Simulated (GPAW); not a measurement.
A run of GPAW 26.7.0 is set up as follows.

File run.py:

```python
from ase import Atoms
from ase.dft.bandgap import bandgap
from ase.io import write
from ase.units import GPa
from gpaw import GPAW, PW, setup_paths

setup_paths.insert(0, '.')

atoms = Atoms(['Sr', 'Fe', 'O', 'O', 'O'],
              cell=[[3.8288137933, 0.0, 0.0],
                    [0.0, 3.8288137933, 0.0],
                    [0.0, 0.0, 3.8288137933]],
              scaled_positions=[[0.0, 0.0, 0.0],
                                [0.5, 0.5, 0.5],
                                [0.5, 0.5, 0.0],
                                [0.5, 0.0, 0.5],
                                [0.0, 0.5, 0.5]],
              pbc=True)
atoms.set_initial_magnetic_moments([0.0, 3.0, 0.0, 0.0, 0.0])

calc = GPAW(mode=PW(800),
            xc='PBEsol',
            kpts={'size': (6, 6, 6), 'gamma': True},
            occupations={'name': 'fermi-dirac', 'width': 0.05},
            setups={'Fe': ':d,4.0'},
            nbands=33,
            convergence={'density': 1e-05, 'energy': 1e-05},
            maxiter=150,
            txt='gpaw.txt')
atoms.calc = calc
energy = atoms.get_potential_energy()
forces = atoms.get_forces()
stress = atoms.get_stress()
calc.write('gs.gpw')
write('result.traj', atoms)
print(f'Energy: {energy:.6f} eV')
print('Forces (eV/A):')
print(forces.round(4))
print('Stress (GPa):', (stress / GPa).round(3))
print('Moments:', calc.get_magnetic_moments().round(3))
print('Fermi level:', round(calc.get_fermi_level(), 4), 'eV')
print(f'Gap: {bandgap(calc)[0]:.4f} eV, direct: {bandgap(calc, direct=True)[0]:.4f} eV')

path = atoms.cell.bandpath('GXMGRX,MR', npoints=60, eps=1e-4)
bs_calc = calc.fixed_density(kpts=path, symmetry='off', nbands=48,
                             convergence={'bands': 'CBM+6.0', 'eigenstates': 1e-6}, txt='bands.txt')
bs = bs_calc.band_structure()
bs.write('bs.json')
print(f'Gap on the path: {bandgap(bs_calc)[0]:.4f} eV')
```

Potentials or basis: PAW data sets generated in the run's folder for this functional, pw.

Run with:

```sh
$ gpaw-setup -f PBEsol Fe O Sr
$ OMP_NUM_THREADS=1 python run.py
```

Problem. Predict the band gap along the path.

Solution. None (metal or under the smearing width).

Problem. What does it give for the pressure?

Solution. 3.7 GPa.

Problem. What does it give for the net moment?

Solution. 4.08 μB per cell.

Problem. Predict the site moments.

Solution. Sr +0.01; Fe +3.73; O +0.06 μB.

Levels at the corners of the path, in eV from the Fermi level:
Spin up:
| point | band 17 | band 18 | band 19 | band 20 | band 21 | band 22 | band 23 |
| --- | --- | --- | --- | --- | --- | --- | --- |
| Γ | -1.45 | -1.45 | -0.68 | -0.68 | -0.68 | 5.48 | 5.48 |
| X | -1.22 | -1.22 | -1.13 | -1.13 | -0.54 | 7.49 | 7.72 |
| M | -1.86 | -1.61 | -1.61 | -0.31 | 1.98 | 8.25 | 8.47 |
| Γ | -1.45 | -1.45 | -0.68 | -0.68 | -0.68 | 5.48 | 5.48 |
| R | -0.23 | -0.23 | -0.23 | 1.99 | 1.99 | 7.09 | 7.09 |
| X | -1.22 | -1.22 | -1.13 | -1.13 | -0.54 | 7.49 | 7.72 |
| M | -1.86 | -1.61 | -1.61 | -0.31 | 1.98 | 8.25 | 8.47 |
| R | -0.23 | -0.23 | -0.23 | 1.99 | 1.99 | 7.09 | 7.09 |
Spin down:
```tsv
point	band 12	band 13	band 14	band 15	band 16	band 17	band 18	band 19	band 20	band 21
Γ	-1.21	-1.21	-0.55	-0.55	-0.55	0.96	0.96	0.96	1.82	1.82
X	-2.40	-2.40	-2.08	-1.08	-1.08	1.05	1.83	2.54	2.54	3.64
M	-2.94	-2.94	-1.62	-1.62	-0.05	2.51	2.51	2.57	2.74	5.50
Γ	-1.21	-1.21	-0.55	-0.55	-0.55	0.96	0.96	0.96	1.82	1.82
R	-3.72	-3.72	0.04	0.04	0.04	2.94	2.94	2.94	5.51	5.51
X	-2.40	-2.40	-2.08	-1.08	-1.08	1.05	1.83	2.54	2.54	3.64
M	-2.94	-2.94	-1.62	-1.62	-0.05	2.51	2.51	2.57	2.74	5.50
R	-3.72	-3.72	0.04	0.04	0.04	2.94	2.94	2.94	5.51	5.51
```

Caveat: a cell with one magnetic atom can't hold antiferromagnetic order, which such compounds often take. The state reached can hang on the start; a lower one may exist.

Cost: the PBEsol+U band structure behind this (5 atoms in its input) took 5.9 min of wall time on one thread of Intel Xeon at 2.5 GHz (Skylake/Cascade Lake). The host was shared, so the time is rough.
